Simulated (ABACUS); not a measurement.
# Mo2N (I4_1/amd) in ABACUS: further runs

One crystal, Mo2N, is run at these levels: PBE; tasks: single point.

Program: ABACUS 3.10.1. These are calculated values, not measurements. Logs are shortened: lines on timing, memory, paths and dates and some standing lists are left out, and cuts for length are marked.

### 1 The structure

Symmetry: I4_1/amd, No. 141, tetragonal system. The conventional cell has a = 4.200 Å, b = 4.200 Å, c = 8.000 Å, α = 90.00°, β = 90.00°, γ = 90.00°. Mo (site symmetry 2mm) has 3 N at 2.06 to 2.10 Å as nearest neighbours. N (site symmetry -4m2) is surrounded by 6 Mo at 2.06 to 2.10 Å.

### 2 Single point, PBE

Contents of INPUT:

```
INPUT_PARAMETERS
suffix              Mo2N
calculation         scf
basis_type          lcao
pseudo_dir          ./
orbital_dir         ./
symmetry            1
dft_functional      pbe
ecutwfc             100
pseudo_rcut         7
nspin               1
nbands              40
ks_solver           genelpa
smearing_method     fd
smearing_sigma      0.00367493
scf_thr             1e-07
scf_nmax            100
mixing_type         broyden
mixing_beta         0.7
cal_force           1
cal_stress          1
out_mul             1
```

Contents of STRU:

```
ATOMIC_SPECIES
Mo 95.9500 Mo.upf
N 14.0070 N.upf

NUMERICAL_ORBITAL
Mo_confined-atom_7au_3s2p2d1f.orb
N_confined-atom_6au_2s2p1d.orb

LATTICE_CONSTANT
1.8897261246

LATTICE_VECTORS
-2.1000000000 2.1000000000 4.0000000000
2.1000000000 -2.1000000000 4.0000000000
2.1000000000 2.1000000000 -4.0000000000

ATOMIC_POSITIONS
Direct

Mo
0.0
4
0.7420000000 0.7420000000 0.0000000000 1 1 1
0.4920000000 0.9920000000 0.5000000000 1 1 1
0.0080000000 0.5080000000 0.5000000000 1 1 1
0.2580000000 0.2580000000 0.0000000000 1 1 1

N
0.0
2
0.7500000000 0.2500000000 0.5000000000 1 1 1
0.0000000000 0.0000000000 0.0000000000 1 1 1
```

Contents of KPT:

```
K_POINTS
0
Gamma
9 9 9 0 0 0
```

Potentials or basis: PseudoDojo NC SR 0.4.1 PBE standard, DZP LCAO (the cutoffs set its grid).

Command:

```bash
> OMP_NUM_THREADS=1 mpirun -np 4 abacus > log
```

running log:

```text
ABACUS v3.10.1

               Atomic-orbital Based Ab-initio Computation at UStc

 ------------------------------------------------------------------------------------

 READING GENERAL INFORMATION
                           global_out_dir = OUT.Mo2N/
                           global_in_card = INPUT
                               pseudo_dir = ./
                              orbital_dir = ./
                                    DSIZE = 4
                                    GSIZE = 1

 READING UNITCELL INFORMATION
                                    ntype = 2
                  lattice constant (Bohr) = 1.88973
              lattice constant (Angstrom) = 1

 READING ATOM TYPE 1
                               atom label = Mo
                      L=0, number of zeta = 3
                      L=1, number of zeta = 2
                      L=2, number of zeta = 2
                      L=3, number of zeta = 1
             number of atom for this type = 4

 READING ATOM TYPE 2
                               atom label = N
                      L=0, number of zeta = 2
                      L=1, number of zeta = 2
                      L=2, number of zeta = 1
             number of atom for this type = 2

                        TOTAL ATOM NUMBER = 6
DIRECT COORDINATES
    atom                   x                   y                   z     mag                  vx                  vy                  vz
taud_Mo1            0.7420000000        0.7420000000        0.0000000000  0.0000        0.0000000000        0.0000000000        0.0000000000
taud_Mo2            0.4920000000        0.9920000000        0.5000000000  0.0000        0.0000000000        0.0000000000        0.0000000000
taud_Mo3            0.0080000000        0.5080000000        0.5000000000  0.0000        0.0000000000        0.0000000000        0.0000000000
taud_Mo4            0.2580000000        0.2580000000        0.0000000000  0.0000        0.0000000000        0.0000000000        0.0000000000
taud_N1            0.7500000000        0.2500000000        0.5000000000  0.0000        0.0000000000        0.0000000000        0.0000000000
taud_N2            0.0000000000        0.0000000000        0.0000000000  0.0000        0.0000000000        0.0000000000        0.0000000000

                          Volume (Bohr^3) = 476.162
                             Volume (A^3) = 70.5599

 Lattice vectors: (Cartesian coordinate: in unit of a_0)
                 -2.1                +2.1                  +4
                 +2.1                -2.1                  +4
                 +2.1                +2.1                  -4
 Reciprocal vectors: (Cartesian coordinate: in unit of 2 pi/a_0)
                   +0           +0.238095              +0.125
            +0.238095                  +0              +0.125
            +0.238095           +0.238095                  +0
 The esolver type has been set to : ksdft_lcao

                PAO radial cut off (Bohr) = 7
[... 215 lines left out ...]
                                  min_tau = [ -21, -21, -40 ]
                                  max_tau = [ 23.1, 23.1, 45.9 ]
                                BoxNumber = [ 7, 7, 9 ]

 SETUP EXTENDED REAL SPACE GRID FOR GRID INTEGRATION
                          real space grid = [ 60, 60, 60 ]
                 big cell numbers in grid = [ 20, 20, 20 ]
             meshcell numbers in big cell = [ 3, 3, 3 ]
                        extended fft grid = [ 20, 20, 25 ]
                dimension of extened grid = [ 61, 61, 71 ]
                            UnitCellTotal = 80
              Atom number in sub-FFT-grid = 6
    Local orbitals number in sub-FFT-grid = 130
                                ParaV.nnr = 96417
                                 init_chg = atomic

 LCAO ALGORITHM --------------- ION=   1  ELEC=   1--------------------------------

 Density error is 0.122032311099
----------------------------------------------------------
     Energy           Rydberg                 eV
----------------------------------------------------------
 E_KohnSham     -602.8829925283      -8202.6439256760
 E_Harris       -613.1643517363      -8342.5289940894
 E_Fermi        1.6738126780         22.7733898057
----------------------------------------------------------
[... 91 lines left out ...]
 Density error is 6.123358165e-08
----------------------------------------------------------
     Energy           Rydberg                 eV
----------------------------------------------------------
 E_KohnSham     -603.7989506867      -8215.1061757607
 E_KS(sigma->0) -603.7977147920      -8215.0893605497
 E_Harris       -603.7989484367      -8215.1061451479
 E_band         -8.5387578751        -116.1757609436
 E_one_elec     -61.1578897320       -832.0957780104
 E_Hartree      76.1259025217        1035.7460396873
 E_xc           -95.0524168221       -1293.2544774515
 E_Ewald        -523.7120748648      -7125.4683295641
 E_entropy(-TS) -0.0024717895        -0.0336304220
 E_descf        0.0000000000         0.0000000000
 E_exx          0.0000000000         0.0000000000
 E_Fermi        1.5955865021         21.7090680804
----------------------------------------------------------

 charge density convergence is achieved
 final etot is -8215.1061758 eV
 EFERMI = 21.70906808 eV

 STATE ENERGY(eV) AND OCCUPATIONS    NSPIN == 1
 1/75 kpoint (Cartesian) = 0.0000 0.0000 0.0000 (2004 pws)
       1       -40.1114     0.00274348
       2       -39.9044     0.00274348
       3       -39.8998     0.00274348
       4       -39.8705     0.00274348
       5       -14.6821     0.00274348
       6       -14.4459     0.00274348
[... 242 lines left out ...]
      39        24.1335    1.91714e-23
      40        24.2028    4.79839e-24

[... levels at 69 further k points ...]

 correction force for each atom along direction 1 is 9.27880e-14
 correction force for each atom along direction 2 is -5.41006e-14
 correction force for each atom along direction 3 is 1.95220e-14
------------------------------------------------------------------------------------------
 TOTAL-FORCE (eV/Angstrom)
------------------------------------------------------------------------------------------
                       Mo1         0.0000000000         0.0000000000        -0.5249367681
                       Mo2         0.0000000000         0.0000000000        -0.5249367681
                       Mo3         0.0000000000         0.0000000000         0.5249367681
                       Mo4         0.0000000000         0.0000000000         0.5249367681
                        N1         0.0000000000         0.0000000000         0.0000000000
                        N2         0.0000000000         0.0000000000         0.0000000000
------------------------------------------------------------------------------------------

----------------------------------------------------------------
 TOTAL-STRESS (KBAR)
----------------------------------------------------------------
       119.8136450393        -0.0000000000        -0.0000000000
        -0.0000000000       119.8136450393         0.0000000000
         0.0000000000         0.0000000000       124.2394785146
----------------------------------------------------------------
 TOTAL-PRESSURE: 121.288923 KBAR

 --------------------------------------------
 !FINAL_ETOT_IS -8215.1061757606858009 eV
 --------------------------------------------
```

stdout:

```text
ABACUS v3.10.1

               Atomic-orbital Based Ab-initio Computation at UStc

%%%%%%%%%%%%%%%%%%%%%%%%%%%%%%%%%%%%%%%%%%%%%%%%%%%%%%%%%%%%%%%%%%%%%%%%%%%%%%%%%%%%%%%%%%%%%%%%%%%%%%%%%
 Warning: the number of valence electrons in pseudopotential > 6 for Mo: [Kr] 4d5 5s1
[... 36 lines left out ...]
 TOTAL-STRESS (KBAR)
----------------------------------------------------------------
       119.8136450393        -0.0000000000        -0.0000000000
        -0.0000000000       119.8136450393         0.0000000000
         0.0000000000         0.0000000000       124.2394785146
----------------------------------------------------------------
 TOTAL-PRESSURE: 121.288923 KBAR
```

It took 18 s on 4 MPI ranks of AMD EPYC 9R45 (Zen 5), shared host; peak memory 0.64 GiB.

What came out:

```
Free energy            : -8215.1062 eV
Pressure               : 12.1 GPa
Largest force          : 0.525 eV/Å
Band gap on the k mesh : none (metal or under the smearing width)
Mulliken charges       : Mo +0.38, +0.29; N -0.67 e
```

Forces in eV/Å, atoms in the order of the input:
```
Mo   0.000  0.000 -0.525
Mo   0.000  0.000 -0.525
Mo   0.000  0.000  0.525
Mo   0.000  0.000  0.525
N    0.000  0.000  0.000
N    0.000  0.000  0.000
```

Levels at points of the mesh, in eV from the Fermi level:
```tsv
k point	band 31	band 32	band 33	band 34	band 35	band 36
(0.00, 0.00, 0.00)	-0.87	-0.87	-0.67	-0.67	-0.28	0.26
```

Caveat: the atomic orbitals were generated for these runs and aren't a published set; Mulliken charges move with the basis; the basis of atomic orbitals isn't converged, which shifts pressures, moduli and gaps.

### 3 Single point, PBE (atoms moved at random, drawn with an rms of 0.05 Å)

INPUT: that of step 2 with these lines changed.

```diff
@@ -22 +22,4 @@
 out_mul             1
+out_chg             1
+out_pot             2
+out_elf             1
```

Contents of STRU:

```
ATOMIC_SPECIES
Mo 95.9500 Mo.upf
N 14.0070 N.upf

NUMERICAL_ORBITAL
Mo_confined-atom_7au_3s2p2d1f.orb
N_confined-atom_6au_2s2p1d.orb

LATTICE_CONSTANT
1.8897261246

LATTICE_VECTORS
-2.1000000000 2.1000000000 4.0000000000
2.1000000000 -2.1000000000 4.0000000000
2.1000000000 2.1000000000 -4.0000000000

ATOMIC_POSITIONS
Direct

Mo
0.0
4
0.7437510000 0.7561380000 0.0132980000 1 1 1
0.4902000000 0.9865790000 0.4979610000 1 1 1
0.0242820000 0.5131620000 0.5114990000 1 1 1
0.2651660000 0.2524630000 0.0080640000 1 1 1

N
0.0
2
0.7374520000 0.2382720000 0.4769300000 1 1 1
0.0058930000 -0.0117480000 -0.0043420000 1 1 1
```

KPT is that of step 2.

Potentials or basis: PseudoDojo NC SR 0.4.1 PBE standard, DZP LCAO (the cutoffs set its grid).

Command:

```bash
> OMP_NUM_THREADS=1 mpirun -np 4 abacus > log
```

running log:

```text
ABACUS v3.10.1

               Atomic-orbital Based Ab-initio Computation at UStc

 ------------------------------------------------------------------------------------

 READING GENERAL INFORMATION
                           global_out_dir = OUT.Mo2N/
                           global_in_card = INPUT
                               pseudo_dir = ./
                              orbital_dir = ./
                                    DSIZE = 4
                                    GSIZE = 1

 READING UNITCELL INFORMATION
                                    ntype = 2
                  lattice constant (Bohr) = 1.88973
              lattice constant (Angstrom) = 1

 READING ATOM TYPE 1
                               atom label = Mo
                      L=0, number of zeta = 3
                      L=1, number of zeta = 2
                      L=2, number of zeta = 2
                      L=3, number of zeta = 1
             number of atom for this type = 4

 READING ATOM TYPE 2
                               atom label = N
                      L=0, number of zeta = 2
                      L=1, number of zeta = 2
                      L=2, number of zeta = 1
[... 415 lines left out ...]
 E_xc           -95.0723145906       -1293.5252004804
 E_Ewald        -523.4343704962      -7121.6899677917
 E_entropy(-TS) -0.0024986575        -0.0339959796
 E_descf        0.0000000000         0.0000000000
 E_exx          0.0000000000         0.0000000000
 E_Fermi        1.5946468978         21.6962841075
----------------------------------------------------------

 charge density convergence is achieved
 final etot is -8214.9682309 eV
 EFERMI = 21.696284107 eV
The vacuum level is 4.4917165086 eV

 STATE ENERGY(eV) AND OCCUPATIONS    NSPIN == 1
 1/365 kpoint (Cartesian) = 0.0000 0.0000 0.0000 (2004 pws)
       1       -40.1070     0.00274348
       2       -39.9121     0.00274348
       3       -39.8753     0.00274348
       4       -39.8563     0.00274348
       5       -14.6813     0.00274348
       6       -14.4770     0.00274348
[... 242 lines left out ...]
      39        24.1142    5.46352e-24
      40        24.2297    5.42181e-25

[... levels at 359 further k points ...]

 correction force for each atom along direction 1 is -2.66667e-08
 correction force for each atom along direction 2 is -4.85295e-07
 correction force for each atom along direction 3 is -1.64365e-07
------------------------------------------------------------------------------------------
 TOTAL-FORCE (eV/Angstrom)
------------------------------------------------------------------------------------------
                       Mo1        -1.5406154797         0.1040989376        -0.8218545350
                       Mo2         0.2889990900         0.4140701528        -0.1452788385
                       Mo3        -0.3341501790        -0.0862119671        -0.1762665285
                       Mo4         0.1891748892        -1.1411511546         0.9217410114
                        N1         1.0130313837         0.9914555384         0.2636930441
                        N2         0.3835602957        -0.2822615071        -0.0420341535
------------------------------------------------------------------------------------------

----------------------------------------------------------------
 TOTAL-STRESS (KBAR)
----------------------------------------------------------------
       147.2016452886        -3.4505824750        -8.9617986103
        -3.4505824750       141.8441102094         9.7828287499
        -8.9617986103         9.7828287499       117.9217585022
----------------------------------------------------------------
 TOTAL-PRESSURE: 135.655838 KBAR

 --------------------------------------------
 !FINAL_ETOT_IS -8214.9682309321888170 eV
 --------------------------------------------
```

stdout:

```text
ABACUS v3.10.1

               Atomic-orbital Based Ab-initio Computation at UStc

4,OpenMP thread number: 1,Total thread number: 4,Local thread limit: 96

[... 42 lines left out ...]
----------------------------------------------------------------
 TOTAL-STRESS (KBAR)
----------------------------------------------------------------
       147.2016452886        -3.4505824750        -8.9617986103
        -3.4505824750       141.8441102094         9.7828287499
        -8.9617986103         9.7828287499       117.9217585022
----------------------------------------------------------------
 TOTAL-PRESSURE: 135.655838 KBAR
```

mulliken.txt:

```text
 0
CALCULATE THE MULLIkEN ANALYSIS FOR EACH ATOM
 Total charge:	66
Decomposed Mulliken populations
0                             Zeta of Mo              Spin 1
s                                      0              1.9886
s                                      1              0.7452
s                                      2             -0.0302
SUM OVER M+Zeta                                       2.7035

pz                                     0              1.9802
px                                     0              1.9753
py                                     0              1.9901
SUM OVER M                                            5.9456
pz                                     1              0.1499
px                                     1              0.1204
py                                     1              0.1763
SUM OVER M                                            0.4465
SUM OVER M+Zeta                                       6.3921
[... 208 lines left out ...]
dz^2                                   0              0.0271
dxz                                    0              0.0553
dyz                                    0              0.0560
dx^2-y^2                               0              0.0244
dxy                                    0              0.0602
SUM OVER M                                            0.2231
SUM OVER M+Zeta                                       0.2231

SUM OVER M+Zeta+L                                     5.6733

Total Charge on atom:                  N              5.6733
```

Wall time 61 s (4 MPI ranks of AMD EPYC 9R45 (Zen 5), shared host); peak memory 1.2 GiB.

Results:

* Free energy: -8214.9682 eV
* Pressure: 13.6 GPa
* Largest force: 1.749 eV/Å
* Band gap on the k mesh: none (metal or under the smearing width)
* Mulliken charges: Mo +0.35, +0.32; N -0.66, -0.67 e

Forces in eV/Å, atoms in the order of the input:
```
Mo  -1.541  0.104 -0.822
Mo   0.289  0.414 -0.145
Mo  -0.334 -0.086 -0.176
Mo   0.189 -1.141  0.922
N    1.013  0.991  0.264
N    0.384 -0.282 -0.042
```

Stress tensor (GPa, compression positive):
```
14.72 -0.35 -0.90
-0.35 14.18  0.98
-0.90  0.98 11.79
```

Caveat: the atomic orbitals were generated for these runs and aren't a published set; Mulliken charges move with the basis; the basis of atomic orbitals isn't converged, which shifts pressures, moduli and gaps.

(Part 1 of 2 ends here.)
